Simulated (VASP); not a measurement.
Runs of VASP 6.6.1 on Eu2O3. The structure is trigonal, space group P-3m1 (No. 164). The conventional cell has a = 3.788 Å, b = 3.788 Å, c = 5.821 Å, α = 90.00°, β = 90.00°, γ = 120.00°. Around Eu (site symmetry 3m) lie 7 O at 2.27 to 2.60 Å. O (site symmetry 3m) has 4 Eu at 2.27 to 2.38 Å as nearest neighbours. O (site symmetry -3m) is surrounded by 6 Eu at 2.60 Å and 6 O at 2.98 Å. Measurements of this composition are mostly on another form, of space group No. 206.

```tsv
task	level	cell	k mesh	cutoff (eV)	smearing	gap on the mesh (eV)	pressure (GPa)	moment (μB)	relaxed volume (Å³/atom)	largest force (eV/Å)
single point	PBE	as given	8 × 8 × 5	520	gaussian 0.014 eV	none	2.0	12.00	-	0.08
relaxation of cell and atoms	PW91	relaxed	6 × 6 × 4	600	fermi-dirac 0.05 eV	none	0.0	12.00	(a)	0.01
relaxation of cell and atoms	PBE+D3(BJ)	relaxed	6 × 6 × 4	600	fermi-dirac 0.05 eV	none	0.0	12.00	(b)	0.01
relaxation of cell and atoms	PBE+D3	relaxed	6 × 6 × 4	600	fermi-dirac 0.05 eV	none	0.0	12.00	14.40	-
single point	PBE	as given	8 × 8 × 5	520	gaussian 0.011 eV	none	0.9	11.98	-	0.07
```

Alike in all rows: potentials or basis VASP PAW PBE potentials, release 64 (Eu, O); spin collinear, ferromagnetic start.

Q: Estimate the missing entries.

A: (a) 14.69; (b) 14.37.

Caveats: spin-orbit coupling is left out, which moves the levels of the heavy elements; without U or exact exchange the f levels are misplaced, which can close gaps and shift moments and volumes; pairwise dispersion overbinds metals, which lowers pressure and volume (some runs); the PAW data sets were made with another functional, which shifts forces and pressure a little (some runs).

A k mesh can miss the band edges, and the runs leave out spin-orbit coupling on Eu.

A gap of «none» marks a metal or a gap under the smearing width.

Wall times with 5 atoms in the input: PBE single point (2 runs), 6.3 to 12 min each; PBE+D3(BJ) cell relaxation, 29 min; PBE+D3 cell relaxation, 31 min; PW91 cell relaxation, 38 min. They ran on one MPI rank of AMD EPYC 9R14 (Zen 4) or Intel Xeon Platinum 8488C (Sapphire Rapids). Launch command: `mpirun -np 1 vasp_std > vasp.out`. The times give a sense of scale, and aren't a controlled comparison. The hosts were shared with other jobs, which can slow a run.
